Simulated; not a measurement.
The system is CuCl2.

```
Cu Cl
1.0
     4.52065    0.00000    0.00000
     0.00000    4.52065    0.00000
     0.00000    0.00000    4.31771
Cu Cl
1 2
Cartesian
  0.0000 0.0000 0.0000
  0.0000 2.2603 0.0000
  2.2603 0.0000 0.0000
```

Measurements of this composition are mostly on another form, of space group No. 12.

- Program: an electronic-structure code
- Task: relaxation of cell and atoms
- Functional: r2SCAN
- Potentials or basis: built-in PAW
- Cutoff: 500 eV (not typed: the program's choice for these potentials)
- k mesh: 6 × 6 × 6
- Occupations: fermi-dirac, width 0.05 eV
- Spin: no spin polarisation
- Hubbard terms: Cu d U = 5 eV

At the start: volume 29.41 Å³/atom.

Problem. How do energy, volume and symmetry change on relaxing?

Solution. It ends after 8 steps and the volume is 26.82 Å³/atom (-8.8 %); space group P4/mmm (No. 123, to 0.05 Å).

The path:
| step | energy change (eV) | largest force (eV/Å) | volume (Å³) |
| --- | --- | --- | --- |
| 1 | 0.0000 | 0.0000 | 88.24 |
| 2 | -0.0014 | 0.0000 | 87.45 |
| 3 | -0.0079 | 0.0000 | 82.71 |
| 4 | -0.0089 | 0.0000 | 78.33 |
| 5 | -0.0098 | 0.0000 | 79.94 |
| 6 | -0.0099 | 0.0000 | 80.29 |
| 7 | -0.0098 | 0.0000 | 80.46 |
| 8 | -0.0089 | 0.0000 | 80.46 |

Final structure:
```
Cu Cl
1.0
     4.51213    0.00000    0.00000
     0.00000    4.51213    0.00000
     0.00000    0.00000    3.95183
Cu Cl
1 2
Direct
  0.00000 0.00000 0.00000
  0.00000 0.50000 0.00000
  0.50000 0.00000 0.00000
```

Caveat: the plane-wave basis is chosen anew once the cell has moved, so the energies of steps on either side of that aren't comparable; an odd number of electrons without spin polarisation forces a metal; a magnetic or distorted state may lie lower; the run has no spin polarisation; U without spin polarisation on a metal has little footing; the PAW data sets come from PBE, with cores solved anew for the run's functional, which leaves a small shift of forces and pressure.

Time and hardware: the r2SCAN+U cell relaxation behind this (3 atoms in its input) needed 65 s (wall time) on 2 threads of Arm Neoverse V1, with a peak memory of 0.63 GiB. The command was `dft run input.yaml --threads 2 --pin off --max-ram 5632MiB --backend cpu --events-out ev --progress --plain --runs-dir out`. The host was shared with other jobs. The program was a development build.
